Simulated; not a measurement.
# Electrons against holes in K$_{2}$Se (computed with an electronic-structure code)

Space group Fm-3m (No. 225), 3 atoms in the cell of the first input below: a = 5.428 Å, b = 5.428 Å, c = 5.428 Å, α = 60.00°, β = 60.00°, γ = 60.00°.

The structure is a measured one, not always of the ambient phase, taken without relaxation (pressure 0.5 GPa with this functional, without spin–orbit coupling). Functional: PBE.

Spin–orbit coupling is left out. Kohn–Sham gap between the band edges found on a fine mesh: 2.15 eV.

Levels at points 0.012 Å⁻¹ about the band edges give the masses:

```yaml
crystal:
  lattice:
    - [0.0, 3.8380005324, 3.8380005324]
    - [3.8380005324, 0.0, 3.8380005324]
    - [3.8380005324, 3.8380005324, 0.0]
  atoms:
    - { symbol: K, position: [0.25, 0.25, 0.25] }
    - { symbol: K, position: [0.75, 0.75, 0.75] }
    - { symbol: Se, position: [0.0, 0.0, 0.0] }
basis:
  ecutwfc: 420
  ecutrho_ratio: 4
kpoints:
  mp_grid: { grid: [8, 8, 8] }
hamiltonian:
  xc: pbe
scf:
  occupations: { method: gaussian, width: 0.05 }
output:
  forces: true
  stress: true
  eigenvalues: true
  eigenstates:
    kpoints:
      - [0.0, -0.5, -0.5]
      - [0.0, -0.492669959, -0.492669959]
      - [0.0, -0.507330041, -0.507330041]
      - [0.007330041, -0.5, -0.492669959]
      - [-0.007330041, -0.5, -0.507330041]
      - [0.007330041, -0.492669959, -0.5]
      - [-0.007330041, -0.507330041, -0.5]
      - [0.005183122, -0.494816878, -0.489633756]
      - [-0.005183122, -0.505183122, -0.510366244]
      - [0.005183122, -0.489633756, -0.494816878]
      - [-0.005183122, -0.510366244, -0.505183122]
      - [0.010366244, -0.494816878, -0.494816878]
      - [-0.010366244, -0.505183122, -0.505183122]
      - [0.008464002, -0.491535998, -0.491535998]
      - [-0.008464002, -0.508464002, -0.508464002]
      - [0.0, 0.0, 0.0]
      - [0.0, 0.007330041, 0.007330041]
      - [0.0, -0.007330041, -0.007330041]
      - [0.007330041, 0.0, 0.007330041]
      - [-0.007330041, 0.0, -0.007330041]
      - [0.007330041, 0.007330041, 0.0]
      - [-0.007330041, -0.007330041, 0.0]
      - [0.005183122, 0.005183122, 0.010366244]
      - [-0.005183122, -0.005183122, -0.010366244]
      - [0.005183122, 0.010366244, 0.005183122]
      - [-0.005183122, -0.010366244, -0.005183122]
      - [0.010366244, 0.005183122, 0.005183122]
      - [-0.010366244, -0.005183122, -0.005183122]
      - [0.008464002, 0.008464002, 0.008464002]
      - [-0.008464002, -0.008464002, -0.008464002]
    de_dk: true
    e_range: [-1.677469385924, 1.675269721251]
```

```bash
dft run input.yaml --threads 4 --pin off --max-ram 9216MiB --backend cpu --events-out ev --progress --plain --runs-dir out
```

Time: 2.9 s on 4 threads of Arm Neoverse V1, on a shared host, peak memory 0.43 GiB.

Edges at k = (0.000, -0.500, -0.500) and (0.000, 0.000, 0.000); masses in electron masses along fixed Cartesian directions (which need not be the axes of a valley), negative for hole-like bands, for at most the three nearest levels of the same spin at these k-points, within 0.3 eV:

```tsv
edge	band	from the edge (meV)	degeneracy	x	y	z	111
valence	1	0	2	-8.3	-13	-13	-23
valence	2	0	2	-8.3	-1.231	-1.231	-1.587
conduction	1	0	1	0.323	0.323	0.323	0.323
```

These curvatures agree with the slopes at the same points. They hold at the edge alone, and further out the bands need not be parabolic. Degenerate bands can be warped: each is named by its order in energy along a direction and has no mass tensor of its own.

The states of the whole zone with their velocity products:

```yaml
crystal:
  lattice:
    - [0.0, 3.8380005324, 3.8380005324]
    - [3.8380005324, 0.0, 3.8380005324]
    - [3.8380005324, 3.8380005324, 0.0]
  atoms:
    - { symbol: K, position: [0.25, 0.25, 0.25] }
    - { symbol: K, position: [0.75, 0.75, 0.75] }
    - { symbol: Se, position: [0.0, 0.0, 0.0] }
basis:
  ecutwfc: 420
  ecutrho_ratio: 4
kpoints:
  mp_grid: { grid: [8, 8, 8] }
hamiltonian:
  xc: pbe
scf:
  occupations: { method: gaussian, width: 0.05 }
output:
  forces: true
  stress: true
  eigenvalues: true
  states_by_energy: { minimum_broadening: 0.05 }
```

```bash
dft run input.yaml --threads 4 --pin off --max-ram 9216MiB --backend cpu --events-out ev --progress --plain --runs-dir out
```

Time: 2.9 min on 4 threads of Arm Neoverse V1 (shared host), peak memory 1.4 GiB.

From that table, at a constant relaxation time τ with Fermi–Dirac weights and rigid bands:

```
T (K)  doping (cm⁻³)  μ − E_F (eV)  σ_xx/τ (10²⁰/Ω m s)  S_xx (μV/K)  Lorenz (10⁻⁸ V²/K²)  ħω_p,xx (eV)
  600         n 1e19         1.071              0.00805         -248                 1.89         0.199
  600         p 1e19        -0.712             0.000155          768                 1.03         0.028
  600         n 1e20         1.290               0.0753          -90                 2.17         0.607
  600         p 1e20        -0.831              0.00155          569                 1.03         0.087
  600         n 1e21         1.953                 0.54          -23                 2.40         1.626
  600         p 1e21        -0.953               0.0156          370                 1.03         0.276
  900         n 1e19         1.011              0.00779         -299                 1.86         0.195
  900         p 1e19        -0.509             0.000161          772                 0.80         0.028
  900         n 1e20         1.272               0.0736         -126                 2.05         0.600
  900         p 1e20        -0.688              0.00161          574                 0.80         0.089
  900         n 1e21         1.943                0.533          -35                 2.39         1.616
  900         p 1e21        -0.869               0.0161          374                 0.80         0.281
```

Problem. Which of the dopings listed at 600 K has the largest power factor S²σ/τ along x?

Solution. n 1e19: 0.49, p 1e19: 0.091, n 1e20: 0.61, p 1e20: 0.5, n 1e21: 0.28, p 1e21: 2.1 (10¹¹ W/m K² s), so p 1e21 cm⁻³, if τ is the same for all.

Problem. What conductivity mass along x follows from the plasma energy at 1e19 electrons per cm³ and 600 K, and how does it compare with the band-edge mass?

Solution. (ħω_p)² = ħ² n e²/(ε0 m) gives m = 0.350, against 0.323 at the edge: the two agree within a tenth.

Caveats: melting, decomposition and changes of phase at these temperatures weren't checked; no scattering is computed, and the gap isn't corrected; spin–orbit coupling, left out, splits the Se p valence bands by some tenths of an eV, so hole masses, degeneracies and p rows are those of the unsplit bands.

The contrast between light electrons and heavy holes follows from orbital character. The valence edge consists of Se p states on well-separated anions, which overlap weakly, whereas the conduction edge is largely s-like and spreads over both ions, giving an isotropic mass of 0.323. The hole bands are narrow enough for their finite width to shape transport. From 600 to 900 K the p-type Seebeck coefficient barely moves at fixed doping, while at n 1e19 it rises from 248 to 299 μV/K in magnitude, as expected for a nondegenerate parabolic band. The low p-type Lorenz numbers fit the same picture, since a narrow band limits the spread of carrier energies.

The largest power factor, at p 1e21, thus comes from a Seebeck coefficient that stays high despite poor conduction. That ranking is probably too kind to holes: flat bands in so ionic a lattice favour strong scattering and perhaps self-trapping. Whether K₂Se can be doped to such hole densities is not shown.
